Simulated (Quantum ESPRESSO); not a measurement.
Here is a Quantum ESPRESSO 7.5 calculation.

File pw.in:

```
&CONTROL
  calculation = 'scf'
  prefix = 'pwscf'
  outdir = './tmp'
  pseudo_dir = './pseudo'
  tprnfor = .true.
  tstress = .true.
  disk_io = 'low'
/
&SYSTEM
  ibrav = 0
  celldm(1) = 8
  nat = 2
  ntyp = 2
  ecutwfc = 45
  ecutrho = 360
  nbnd = 22
  occupations = 'smearing'
  smearing = 'fd'
  degauss = 0.00367493
/
&ELECTRONS
  conv_thr = 4d-10
  electron_maxstep = 120
  mixing_beta = 0.5
/
ATOMIC_SPECIES
Ru   101.0700 ru_pbesol_v1.2.uspp.F.UPF
Nb    92.9064 nb_pbesol_v1.uspp.F.UPF
CELL_PARAMETERS alat
  0.7086472967347   0.0000000000000   0.0000000000000
  0.0000000000000   0.7086472967347   0.0000000000000
  0.0000000000000   0.0000000000000   0.7984092876544
ATOMIC_POSITIONS crystal
Ru     0.5000000000    0.5000000000    0.5000000000
Nb     0.0000000000    0.0000000000    0.0000000000
K_POINTS automatic
9 9 8 0 0 0
```

The input bands.in:

```
&CONTROL
  calculation = 'bands'
  prefix = 'pwscf'
  outdir = './tmp'
  pseudo_dir = './pseudo'
  disk_io = 'low'
  verbosity = 'high'
/
&SYSTEM
  ibrav = 0
  celldm(1) = 8
  nat = 2
  ntyp = 2
  ecutwfc = 45
  ecutrho = 360
  nbnd = 22
  occupations = 'smearing'
  smearing = 'fd'
  degauss = 0.00367493
/
&ELECTRONS
  conv_thr = 1d-08
  electron_maxstep = 120
  mixing_beta = 0.5
  diago_full_acc = .true.
  startingwfc = 'random'
/
ATOMIC_SPECIES
Ru   101.0700 ru_pbesol_v1.2.uspp.F.UPF
Nb    92.9064 nb_pbesol_v1.uspp.F.UPF
CELL_PARAMETERS alat
  0.7086472967347   0.0000000000000   0.0000000000000
  0.0000000000000   0.7086472967347   0.0000000000000
  0.0000000000000   0.0000000000000   0.7984092876544
ATOMIC_POSITIONS crystal
Ru     0.5000000000    0.5000000000    0.5000000000
Nb     0.0000000000    0.0000000000    0.0000000000
K_POINTS crystal
60
 0.0000000000  0.0000000000  0.0000000000 1
 0.0000000000  0.1000000000  0.0000000000 1
 0.0000000000  0.2000000000  0.0000000000 1
 0.0000000000  0.3000000000  0.0000000000 1
 0.0000000000  0.4000000000  0.0000000000 1
 0.0000000000  0.5000000000  0.0000000000 1
 0.1000000000  0.5000000000  0.0000000000 1
 0.2000000000  0.5000000000  0.0000000000 1
 0.3000000000  0.5000000000  0.0000000000 1
 0.4000000000  0.5000000000  0.0000000000 1
 0.5000000000  0.5000000000  0.0000000000 1
 0.4375000000  0.4375000000  0.0000000000 1
 0.3750000000  0.3750000000  0.0000000000 1
 0.3125000000  0.3125000000  0.0000000000 1
 0.2500000000  0.2500000000  0.0000000000 1
 0.1875000000  0.1875000000  0.0000000000 1
 0.1250000000  0.1250000000  0.0000000000 1
 0.0625000000  0.0625000000  0.0000000000 1
 0.0000000000  0.0000000000  0.0000000000 1
 0.0000000000  0.0000000000  0.1000000000 1
 0.0000000000  0.0000000000  0.2000000000 1
 0.0000000000  0.0000000000  0.3000000000 1
 0.0000000000  0.0000000000  0.4000000000 1
 0.0000000000  0.0000000000  0.5000000000 1
 0.0000000000  0.0833333333  0.5000000000 1
 0.0000000000  0.1666666667  0.5000000000 1
 0.0000000000  0.2500000000  0.5000000000 1
 0.0000000000  0.3333333333  0.5000000000 1
 0.0000000000  0.4166666667  0.5000000000 1
 0.0000000000  0.5000000000  0.5000000000 1
 0.0833333333  0.5000000000  0.5000000000 1
 0.1666666667  0.5000000000  0.5000000000 1
 0.2500000000  0.5000000000  0.5000000000 1
 0.3333333333  0.5000000000  0.5000000000 1
 0.4166666667  0.5000000000  0.5000000000 1
 0.5000000000  0.5000000000  0.5000000000 1
 0.4500000000  0.4500000000  0.5000000000 1
 0.4000000000  0.4000000000  0.5000000000 1
 0.3500000000  0.3500000000  0.5000000000 1
 0.3000000000  0.3000000000  0.5000000000 1
 0.2500000000  0.2500000000  0.5000000000 1
 0.2000000000  0.2000000000  0.5000000000 1
 0.1500000000  0.1500000000  0.5000000000 1
 0.1000000000  0.1000000000  0.5000000000 1
 0.0500000000  0.0500000000  0.5000000000 1
 0.0000000000  0.0000000000  0.5000000000 1
 0.0000000000  0.5000000000  0.0000000000 1
 0.0000000000  0.5000000000  0.0833333333 1
 0.0000000000  0.5000000000  0.1666666667 1
 0.0000000000  0.5000000000  0.2500000000 1
 0.0000000000  0.5000000000  0.3333333333 1
 0.0000000000  0.5000000000  0.4166666667 1
 0.0000000000  0.5000000000  0.5000000000 1
 0.5000000000  0.5000000000  0.0000000000 1
 0.5000000000  0.5000000000  0.0833333333 1
 0.5000000000  0.5000000000  0.1666666667 1
 0.5000000000  0.5000000000  0.2500000000 1
 0.5000000000  0.5000000000  0.3333333333 1
 0.5000000000  0.5000000000  0.4166666667 1
 0.5000000000  0.5000000000  0.5000000000 1
```

Potentials or basis: GBRV 1.5 PBEsol.

Command:

```sh
$ OMP_NUM_THREADS=1 mpirun -n 2 pw.x -nk 2 -in pw.in > pw.out
$ OMP_NUM_THREADS=1 mpirun -n 2 pw.x -nk 2 -in bands.in > bands.out
```

**Question.** Estimate the pressure.

**Answer.** 4.1 GPa.

**Question.** Estimate the band gap on the k mesh.

**Answer.** None (metal or under the smearing width).

Stress tensor (GPa, compression positive):
```
4.77 0.00 0.00
0.00 4.77 0.00
0.00 0.00 2.62
```

Cost: the PBEsol band structure behind this (2 atoms in its input) took 39 s of wall time on 2 MPI ranks of Arm Neoverse N1. The host was shared, so the time is rough.
